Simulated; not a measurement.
Runs of the program on CrN. Symmetry: P-6m2, No. 187, hexagonal system. The conventional cell has a = 2.672 Å, b = 2.672 Å, c = 2.579 Å, α = 90.00°, β = 90.00°, γ = 120.00°. Cr (site symmetry -6m2) is surrounded by 6 N at 2.01 Å. Around N (site symmetry -6m2) lie 6 Cr at 2.01 Å. The cell comes from a database or a generator and needn't be the stable form of this composition.

| spin | fixed moment (μB) | pressure (GPa) | moment (μB) |
| --- | --- | --- | --- |
| collinear, ferromagnetic start | 2.2 | 27.4 | 2.20 |
| collinear, ferromagnetic start | 6.0 | 172.8 | 6.00 |
| collinear, ferromagnetic start | 3.0 | 52.3 | 3.00 |
| collinear, ferromagnetic start | 0.8 | -3.5 | 0.80 |
| collinear, program default start | 0.0 | (a) | 0.00 |
| collinear, ferromagnetic start | 4.5 | 108.5 | 4.50 |
| collinear, ferromagnetic start | 1.5 | 9.8 | 1.50 |
| collinear, ferromagnetic start | 3.8 | 80.4 | 3.80 |

Alike in all rows: task single point; level PBEsol; potentials or basis built-in PAW; cell as given; k mesh 10 × 10 × 9; cutoff (eV) 420; smearing fermi-dirac 0.05 eV.

**Question.** Fill in the values left out.

**Answer.** (a) -8.0.

Caveats: the total moment is fixed, so each spin has its own Fermi level; the PAW data sets come from PBE, with cores solved anew for the run's functional, which leaves a small shift of forces and pressure; the thresholds are loose for stress; a cell with one magnetic atom can't hold antiferromagnetic order, which such compounds often take (some runs); the pressure on the cell as given is tens of GPa (some runs).

Cost: 8 timed runs behind this (PBEsol single point; inputs of 2 atoms) took 1.4 to 2.2 s of wall time each (median 1.8 s), on 2 threads of Intel Xeon Platinum 8375C (Ice Lake). Launch command: `dft run input.yaml --threads 2 --pin off --max-ram 5632MiB --backend cpu --events-out ev --progress --plain --runs-dir out`. The hosts were shared with other jobs. The program was a development build.
